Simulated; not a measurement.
The system is BeSe.

```
Se Be
1.0
     0.00000    2.53500    2.53500
     2.53500    0.00000    2.53500
     2.53500    2.53500    0.00000
Se Be
1 1
Direct
  0.75000 0.75000 0.75000
  0.00000 0.00000 0.00000
```

Base run:

| Item | Value |
| --- | --- |
| Program | unnamed code |
| Functional | PBEsol |
| Potentials or basis | all-electron LAPW, relativistic spinors |
| Cutoff | 258 eV (chosen from the basis error) |
| Basis error allowed | 0.001 eV/atom |
| k mesh | 7 × 7 × 7 |
| Occupations | fermi-dirac, width 0.05 eV |
| Spin | spin-orbit coupling, no magnetisation |

Its results: band gap on the k mesh 2.38 eV, indirect (least direct gap 4.40 eV); pressure 2.9 GPa.

Task: The run is repeated on the same cell with these changes: potentials or basis from all-electron LAPW, relativistic spinors to all-electron LAPW, scalar-relativistic; spin from spin-orbit coupling, no magnetisation to no spin polarisation. What comes out?

Result: Band gap on the k mesh 2.53 eV, indirect (least direct gap 4.54 eV); pressure 2.9 GPa.

Spin-orbit coupling splits the band edges, which narrows the gap.

Caveats: the mesh misses the band edges, which the band path finds closer together.

Wall-clock times with 2 atoms in the input: PBEsol band structure, 7.5 s; PBEsol band structure with spin-orbit coupling, 48 s. They ran on one thread of Arm Neoverse V2. Each time covers all that its run computed. The hosts were shared with other jobs. The program was a development build.
